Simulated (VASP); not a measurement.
TePd:

```
Te Pd
1.0
     4.15887    0.00000    0.00000
    -2.07944    3.60169    0.00000
     0.00000    0.00000    5.61167
Te Pd
2 2
Direct
  0.33333 0.66667 0.25000
  0.66667 0.33333 0.75000
  0.00000 0.00000 0.00000
  0.00000 0.00000 0.50000
```

Program: VASP 6.6.1. Alike in all runs: task band structure; cell as given; k mesh 12 × 12 × 7; cutoff (eV) 520; smearing methfessel-paxton 0.1 eV.

Order these runs on this cell by their pressure, lowest first.
A. level r2SCAN; potentials or basis VASP PAW PBE potentials, release 64 (Te, Pd); spin off
B. level LDA; potentials or basis VASP PAW LDA potentials, release 64 (Te, Pd); spin off
C. level PBE; potentials or basis VASP PAW PBE potentials, release 64 (Te, Pd); spin SOC, no magnetisation

B (-2.6 GPa), A (3.9 GPa), C (5.4 GPa).

Caveats: the PAW data sets were made with another functional, which shifts forces and pressure a little (some runs).

Time and hardware: 3 timed runs behind this (inputs of 4 atoms) took 36 s to 3.4 min of wall time each, on 4 MPI ranks of Intel Xeon 6975P-C (Granite Rapids). The hosts were shared with other jobs.
